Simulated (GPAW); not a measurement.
The system is Sb.

```
Sb
1.0
    -1.57654    1.57654    2.71194
     1.57654   -1.57654    2.71194
     1.57654    1.57654   -2.71194
Sb
1
Direct
  0.00000 0.00000 0.00000
```

This isn't the form of Sb at room conditions, which is rhombohedral.

```yaml
Program: GPAW 26.7.0
Task: relaxation of cell and atoms
Functional: PBEsol
Dispersion: D3(BJ)
Potentials_or_basis: PAW data sets generated in the run's folder for this functional
Cutoff: 600 eV
Basis: pw
k_mesh: 9 × 9 × 9
Occupations: fermi-dirac, width 0.05 eV
Spin: no spin polarisation
```

At the start: pressure -4.6 GPa; volume 26.96 Å³/atom.

**Question.** How do energy, volume and symmetry change on relaxing?

**Answer.** Over 13 steps the energy falls by 121.1 meV/atom and the volume is 24.64 Å³/atom (-8.6 %); space group Im-3m (No. 229, to 0.05 Å).

Step by step:
| step | energy change (eV) | largest force (eV/Å) | pressure (GPa) | volume (Å³) |
| --- | --- | --- | --- | --- |
| 1 | 0.0000 | 0.0000 | -4.63 | 26.96 |
| 2 | -0.0204 | 0.0000 | -2.63 | 26.08 |
| 3 | -0.0284 | 0.0000 | 0.28 | 25.04 |
| 4 | -0.0285 | 0.0000 | -0.03 | 25.13 |
| 5 | -0.0285 | 0.0000 | -0.09 | 25.14 |
| 6 | -0.0286 | 0.0000 | -0.31 | 25.12 |
| 7 | 0.0023 | 0.0000 | 2.13 | 24.30 |
| 8 | -0.1044 | 0.0000 | 3.07 | 23.83 |
| 9 | -0.0958 | 0.0000 | 1.72 | 24.21 |
| 10 | -0.1185 | 0.0000 | 1.70 | 24.17 |
| 11 | -0.1198 | 0.0000 | 1.15 | 24.32 |
| 12 | -0.1211 | 0.0000 | 0.10 | 24.62 |
| 13 | -0.1211 | 0.0000 | 0.00 | 24.64 |

Final structure:
```
CELL_PARAMETERS angstrom
-1.83318 1.83318 1.83327
1.83318 -1.83318 1.83327
1.83318 1.83318 -1.83327
ATOMIC_POSITIONS crystal
Sb 0.00000 0.00000 0.00000
```

Caveat: the real-space grid changes only in steps as the cell moves; pairwise dispersion overbinds metals, which lowers pressure and volume.

Run time: the PBEsol+D3(BJ) cell relaxation behind this took 2.4 min (wall time) on one thread of Arm Neoverse V2. The host was shared with other jobs.
